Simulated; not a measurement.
A plane-wave DFT run (scalar-relativistic PAW potentials unless the input names others): input and command.

```yaml
crystal:
  lattice:
    - [4.481279815, 0.0, 0.0]
    - [-2.2406399075, 3.8809021613, 0.0]
    - [0.0, 0.0, 2.6033949093]
  atoms:
    - { symbol: Ti, position: [0.0, 0.0, 0.0] }
    - { symbol: Ti, position: [0.3333333333, 0.6666666667, 0.5] }
    - { symbol: Ti, position: [0.6666666667, 0.3333333333, 0.5] }
basis:
  ecutwfc: "520 ev"
kpoints:
  mp_grid: { grid: [12, 12, 14] }
hamiltonian:
  xc: r2scan
scf:
  occupations: { method: gaussian, width: 0.1 }
  max_iter: 60
output:
  forces: true
  eigenvalues: true
  stress: true
```

```bash
dft run input.yaml --threads 1 --pin off --max-ram 1331MiB --backend cpu --events-out ev --progress --plain --runs-dir out
```

Q: Will this input run?

A: The program refuses it, because of a cutoff in the wrong unit (basis.ecutwfc: 500 → "520 ev"). With the sound run's settings it is accepted.

Abridged log:
```
Error: YAML parse error: error: line 11 column 12: unknown unit factor `ev` — a unit is read by its exact case: `eV` is a unit here, `ev` is not
  --> <input>:11:12
   |
 9 |     - { symbol: Ti, position: [0.6666666667, 0.3333333333, 0.5] }
10 | basis:
11 |   ecutwfc: "520 ev"
   |            ^ unknown unit factor `ev` — a unit is read by its exact case: `eV` is a unit here, `ev` is not
12 | kpoints:
13 |   mp_grid: { grid: [12, 12, 14] }
   |
```